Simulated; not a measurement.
## AlPt, one cell by several methods

```
Al Pt
1.0
     3.09155    0.00000    0.00000
     0.00000    3.09155    0.00000
     0.00000    0.00000    3.09155
Al Pt
1 1
Cartesian
  0.0000 0.0000 0.0000
  1.5458 1.5458 1.5458
```

Atoms are numbered in the order listed.

Structure from Materials Project entry mp-10903 (possibly hypothetical), not relaxed further.

Spin polarisation is left out, and whether a magnetic state lies lower isn't shown here.

All numbers are computed: DFT, PBE, PAW with the program's default frozen-core files, fully relativistic files with spin-orbit coupling; DFT, PBE, all-electron LAPW, Dirac equation with spin-orbit coupling.

For PAW: a Γ-centred 11×11×11 k mesh, Fermi–Dirac smearing of 0.03 eV, cutoff 420 eV, no spin polarisation. LAPW targets a basis error of 1 meV/atom. The runs share mesh, smearing and spin set-up. Plane-wave (PAW) pressures include the program's estimate of the Pulay term.

Stress and pressure are positive in compression.

Levels count from the Fermi level.

```json
{"quantity": "pressure (GPa)", "PAW": "-0.57", "LAPW": "-0.54"}
{"quantity": "highest filled level at Γ (eV)", "PAW": "-2.098", "LAPW": "-2.096"}
{"quantity": "lowest empty level at Γ (eV)", "PAW": "3.164", "LAPW": "3.160"}
{"quantity": "highest filled level at X (eV)", "PAW": "-0.867", "LAPW": "-0.867"}
{"quantity": "lowest empty level at X (eV)", "PAW": "6.078", "LAPW": "6.099"}
{"quantity": "highest filled level at R (eV)", "PAW": "-1.384", "LAPW": "-1.383"}
{"quantity": "lowest empty level at R (eV)", "PAW": "0.563", "LAPW": "0.561"}
```

PAW's pressure differs from the LAPW value by -0.03 GPa.

Timing: of two timed runs behind this (inputs of 2 atoms), the shorter needed 11 s of wall time and the longer 2 min, on one thread (processor not recorded). The program was a development build.
